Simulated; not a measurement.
Crystal: BaSi.

```xyz
4
Lattice="2.5140 -5.9645 0.0000 2.5140 5.9645 0.0000 0.0000 0.0000 4.1310" Properties=species:S:1:pos:R:3 pbc="T T T"
Ba    2.5140    4.2944    1.0328
Ba    2.5140   -4.2944    3.0983
Si    2.5140    0.7396    1.0328
Si    2.5140   -0.7396    3.0983
```

| Quantity | Value |
| --- | --- |
| Program | unnamed code |
| Task | single point |
| Functional | PBE |
| Potentials or basis | built-in PAW |
| Cutoff | 420 eV (not typed: the program's choice for these potentials) |
| k mesh | 6 × 6 × 7 |
| Occupations | fermi-dirac, width 0.05 eV |
| Spin | no spin polarisation |

On this cell: pressure 0.5 GPa; largest force 0.441 eV/Å; band gap on the k mesh none (metal or under the smearing width).

The same run follows on a disturbed copy (atoms moved at random, drawn with an rms of 0.05 Å):

```
CELL_PARAMETERS angstrom
2.51400 -5.96450 0.00000
2.51400 5.96450 0.00000
0.00000 0.00000 4.13100
ATOMIC_POSITIONS crystal
Ba 0.13123 0.85955 0.25393
Ba 0.85042 0.13316 0.74911
Si 0.43055 0.55001 0.24877
Si 0.54794 0.43636 0.73834
```

Q: What changes?

A: The energy (extrapolated to zero smearing) moves by -1.9 meV/atom; pressure 0.8 GPa; largest force 0.342 eV/Å; band gap on the k mesh none (metal or under the smearing width).

Forces in eV/Å, atoms in the order of the input:
```
Ba  -0.070 -0.114 -0.129
Ba   0.007  0.075 -0.005
Si   0.038  0.120 -0.197
Si   0.024 -0.081  0.332
```

Stress tensor (GPa, compression positive):
```
 0.62  0.08  0.02
 0.08  1.22 -0.25
 0.02 -0.25  0.67
```

Of two timed runs behind this (PBE single point; inputs of 4 atoms), the shorter needed 4.6 s of wall time and the longer 16 s, on 2 threads of Arm Neoverse V2. Launch command: `dft run input.yaml --threads 2 --pin off --max-ram 5120MiB --backend cpu --events-out ev --progress --plain --runs-dir out`. The hosts were shared, so the times are rough. The program was a development build.
